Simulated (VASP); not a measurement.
# Pt: RPA pressure from two volumes

Pt, Im-3m (no. 229), 1 atom in the cell. PBE, RPA total energies; PAW potentials Pt_GW (PBE set).

Long-wave limit: left out; k mesh of the exchange step: 8 × 8 × 8; Volumes (share of the given one): 0.97, 1.03.

## Input

INCAR.step1:
```
  ALGO = Normal
  EDIFF = 1E-8
  ENCUT = 250
  GGA = PE
  ISMEAR = 0
  KPAR = 4
  LASPH = True
  LCHARG = False
  LREAL = False
  LWAVE = True
  PREC = Accurate
  SIGMA = 0.1
```

INCAR.step2, as INCAR.step1 but for:
```
- ALGO = Normal
- LWAVE = True
+ AEXX = 1.0
+ AGGAC = 0.0
+ ALDAC = 0.0
+ ALGO = Eigenval
+ LHFCALC = True
+ LWAVE = False
+ NELM = 1
+ PRECFOCK = Fast
```

INCAR.step3:
```
  ALGO = ACFDT
  EDIFF = 1E-8
  ENCUT = 250
  GGA = PE
  ISMEAR = 0
  LASPH = True
  LCHARG = False
  LREAL = False
  LWAVE = False
  NOMEGA = 16
  PREC = Accurate
  PRECFOCK = Fast
  SIGMA = 0.1
```

KPOINTS.step1:
```
k-points
0
Gamma
  8 8 8
```

KPOINTS.step3:
```
Automatic mesh
0
Gamma
  8 8 8
  0 0 0
```

POSCAR.step1:
```
Pt
1.0
   -1.5682166836      1.5682166836      1.5682166836
    1.5682166836     -1.5682166836      1.5682166836
    1.5682166836      1.5682166836     -1.5682166836
Pt
1
Direct
    0.0000000000      0.0000000000      0.0000000000
```

POSCAR.step4:
```
Pt
1.0
   -1.5999063667      1.5999063667      1.5999063667
    1.5999063667     -1.5999063667      1.5999063667
    1.5999063667      1.5999063667     -1.5999063667
Pt
1
Direct
    0.0000000000      0.0000000000      0.0000000000
```

Commands (each step's output is kept before the next begins):
```
cat potpaw_PBE.64/Pt_GW/POTCAR > POTCAR
cp INCAR.step1 INCAR
cp KPOINTS.step1 KPOINTS
cp POSCAR.step1 POSCAR
mpirun -np 4 vasp_std > vasp.out
cp INCAR.step2 INCAR
mpirun -np 4 vasp_std > vasp.out
rm WAVECAR CHG
cp INCAR.step3 INCAR
cp KPOINTS.step3 KPOINTS
mpirun -np 4 vasp_std > vasp.out
rm WAVECAR CHG
cp INCAR.step1 INCAR
cp KPOINTS.step1 KPOINTS
cp POSCAR.step4 POSCAR
mpirun -np 4 vasp_std > vasp.out
cp INCAR.step2 INCAR
mpirun -np 4 vasp_std > vasp.out
rm WAVECAR CHG
cp INCAR.step3 INCAR
cp KPOINTS.step3 KPOINTS
mpirun -np 4 vasp_std > vasp.out
```

## Result

- RPA pressure (GPa): -5.8
- Volumes (Å³/atom): 15.427, 16.381
- Energy, smaller less larger volume (meV/atom): -34.5
- Pressure with exact exchange and no correlation (GPa): -3.3
- Pressure from correlation alone (GPa): -2.5
- Pressure in PBE (GPa): 0.0

The pressure is the energy difference between the two volumes (0.97 and 1.03 of the given one) over their difference.

VASP 6.6.1 took 275 s on 4 cores (Intel Xeon 6975P-C (Granite Rapids)), a shared host.
